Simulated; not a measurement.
Structure: K2CO3 (C2/c) from a database structure, at its r2SCAN minimum. The symmetry is C2/c (No. 15, monoclinic); a = 5.592 Å, b = 10.030 Å, c = 6.750 Å, β = 100.8° in the conventional setting, 15.49 Å³ an atom. K is surrounded by 8 O at 2.82–2.99 Å; K is surrounded by 6 O at 2.63–2.73 Å; C is surrounded by 3 O at 1.29 Å; O is surrounded by 1 C at 1.29 Å and 5 K at 2.63–2.99 Å; O is surrounded by 1 C at 1.29 Å and 4 K at 2.65–2.82 Å.

```
CELL_PARAMETERS angstrom
2.79588 -5.01517 0.00261
2.79588 5.01517 0.00261
-1.27518 0.00000 6.62803
ATOMIC_POSITIONS crystal
K 0.33435 0.66565 0.75000
K 0.66565 0.33435 0.25000
K 0.00000 0.00000 0.50000
K 0.00000 0.00000 0.00000
C 0.33194 0.66806 0.25000
C 0.66806 0.33194 0.75000
O 0.77585 0.56777 0.68719
O 0.79684 0.20316 0.75000
O 0.20316 0.79684 0.25000
O 0.22415 0.43223 0.31281
O 0.43223 0.22415 0.81281
O 0.56777 0.77585 0.18719
```

The questions ask for values computed with an electronic-structure code on this geometry. The values are computed, spin-unpolarised, and not measurements.

Given (6×6×4 mesh): With PBE the gap is 4.07 eV and direct, at Γ.

(1) Estimate the gap with r2SCAN on 6×6×4.

(2) How does the gap change from PBE to HSE06 (4×4×2)?

(3) What are ε∞ and the Born charges with r2SCAN?

Results:

(1) The r2SCAN gap is direct at Γ: 4.61 eV. The gap differs by +0.54 eV from PBE's.

(2) With HSE06 the gap is 5.80 eV and direct, at Γ. The gap differs by +1.73 eV from PBE's.

(3) ε∞: a tensor with principal values 2.05, 2.41, 2.42. Born charges, averaged over directions: K +1.15 to +1.24, C +2.03, O -1.48 e. The program notes that the ground state's band table doesn't vouch for all the bands that the response reads.

The meshes of the hybrids are coarse, so their gaps aren't converged to the digits shown.

Run times: 6 timed runs behind this (inputs of 12 atoms) took 6.7 to 45 s of wall time each (median 33 s), on one NVIDIA H100 GPU, with 2 threads of AMD EPYC 7R13 (Zen 3). Among them: PBE band structure, 6.7 s; r2SCAN single point, 8.2 s; r2SCAN relaxation, 30 s; PBE relaxation, 37 s; HSE06 single point, 45 s. Each time covers all that its run computed. The hosts were shared, so the times are rough. The program was a development build.
